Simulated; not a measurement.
## TaSe2 under changes of volume

One of the cells (23.469 Å³/atom); the others are scaled copies at fixed shape and fractional positions:

```
CELL_PARAMETERS angstrom
3.50985 0.00000 0.00000
-1.75492 3.03962 0.00000
0.00000 0.00000 6.59960
ATOMIC_POSITIONS crystal
Ta 0.00000 0.00000 0.00000
Se 0.33333 0.66667 0.24661
Se 0.66667 0.33333 0.75339
```

The cell is a database's computed one.

| Quantity | Value |
| --- | --- |
| Program | unnamed code |
| Functional | rPW86-PBE |
| Dispersion | rVV10 |
| Potentials or basis | built-in PAW |
| Cutoff | 420 eV (not typed: the program's choice for these potentials) |
| k mesh | 9 × 9 × 4 |
| Occupations | fermi-dirac, width 0.05 eV |
| Spin | no spin polarisation |

```csv
volume (Å³/atom),energy over the lowest point (meV/atom),pressure (GPa),largest force (eV/Å)
22.061,68.15,11.0,1.791
22.531,40.12,8.2,1.427
23.000,?,?,?
23.469,7.08,3.3,0.777
23.939,0.62,1.2,0.486
24.408,0.00,-0.7,0.216
24.878,4.67,-2.4,0.035
```

Problem. What does the run at 23.000 Å³/atom give?

Solution. Energy over the lowest point 20.02 meV/atom; pressure 5.6 GPa; largest force 1.090 eV/Å.

Worked out: A Birch-Murnaghan fit of order 3 (a polynomial in V^(-2/3)) to the other rows has its minimum at 24.22 Å³/atom with B0 = V·E''(V) = 97 GPa and B' = 4.1 at fixed shape and positions, which overstates the stiffness. It gives 20.03 meV/atom at 23.000 Å³/atom, against the run's 20.02, and -dE/dV = 5.6 GPa, against 5.6.

Energies are extrapolated to zero smearing.

Caveats: the PAW data sets come from PBE, with cores solved anew for the run's functional, which leaves a small shift of forces and pressure; forces of over 1 eV/Å show positions far from the minimum, so gaps and moduli don't describe the material at rest (some runs).

Time and hardware: 7 timed runs behind this (inputs of 3 atoms) needed 2.5 to 2.8 s of wall time each (median 2.7 s), on 2 threads of Arm Neoverse V2. Launch command: `dft run input.yaml --threads 2 --pin off --max-ram 5120MiB --backend cpu --events-out ev --progress --plain --runs-dir out`. The hosts were shared with other jobs. The program was a development build.
